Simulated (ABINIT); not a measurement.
The system is SnS.

```xyz
2
Lattice="0.0000 3.2651 3.2651 3.2651 0.0000 3.2651 3.2651 3.2651 0.0000" Properties=species:S:1:pos:R:3 pbc="T T T"
Sn    0.0000    0.0000    0.0000
S     1.6326    1.6326    1.6326
```

Measurements of this composition are mostly on another form, of space group No. 62.

Base run:

- Program: ABINIT 10.8.3 (patched build)
- Functional: PBE
- Potentials or basis: JTH PAW PBE v2.0
- Cutoff: 435 eV
- k mesh: 5 × 5 × 5
- Occupations: fermi-dirac, width 0.05 eV
- Spin: no spin polarisation

Its results: band gap on the k mesh 0.53 eV, indirect (least direct gap 0.87 eV).

Task: The run is repeated on the same cell with these changes: functional from PBE to LDA; potentials or basis from JTH PAW PBE v2.0 to PseudoDojo NC SR LDA v0.4.1 standard; cutoff from 435 eV to 980 eV. What comes out?

Result: Band gap on the k mesh 0.40 eV, indirect (least direct gap 0.76 eV).

Caveats: spin-orbit coupling is left out, which moves the levels of the heavy elements; an odd mesh through Γ misses points on the zone boundary, where band edges often lie.

Wall time of the runs with 2 atoms in the input: PBE single point, 8.3 s on one thread of Intel Xeon Platinum 8488C (Sapphire Rapids); LDA single point, 24 s on one thread of Intel Xeon Platinum 8375C (Ice Lake). Launch command: `abinit run.abi > log 2>&1`. Each time covers all that its run computed. The hosts were shared, so the times are rough.
